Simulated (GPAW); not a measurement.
Crystal: ZrS.

```
Zr S
1.0
     0.00000    2.62500    2.62500
     2.62500    0.00000    2.62500
     2.62500    2.62500    0.00000
Zr S
1 1
Direct
  0.00000 0.00000 0.00000
  0.50000 0.50000 0.50000
```

- Program: GPAW 26.7.0
- Task: relaxation of cell and atoms
- Functional: PBEsol
- Potentials or basis: PAW data sets generated in the run's folder for this functional
- Cutoff: 600 eV
- Basis: pw
- k mesh: 9 × 9 × 9
- Occupations: fermi-dirac, width 0.05 eV
- Spin: no spin polarisation

At the start: pressure -7.0 GPa; volume 18.09 Å³/atom.

Q: Where does the relaxation end?

A: Over 4 steps the energy falls by 20.9 meV/atom and the volume is 17.16 Å³/atom (-5.1 %); space group Fm-3m (No. 225, to 0.05 Å).

Step by step:
| step | energy change (eV) | largest force (eV/Å) | pressure (GPa) | volume (Å³) |
| --- | --- | --- | --- | --- |
| 1 | 0.0000 | 0.0000 | -7.02 | 36.18 |
| 2 | -0.0225 | 0.0000 | -4.95 | 35.57 |
| 3 | -0.0416 | 0.0000 | 0.37 | 34.23 |
| 4 | -0.0417 | 0.0000 | -0.02 | 34.32 |

Final structure:
```
CELL_PARAMETERS angstrom
0.00000 2.57924 2.57924
2.57924 0.00000 2.57924
2.57924 2.57924 0.00000
ATOMIC_POSITIONS crystal
Zr 0.00000 0.00000 0.00000
S 0.50000 0.50000 0.50000
```

Caveat: the real-space grid changes only in steps as the cell moves.

The PBEsol cell relaxation behind this (2 atoms in its input) took 60 s of wall time on one thread of Arm Neoverse V2. The host was shared, so the time is rough.
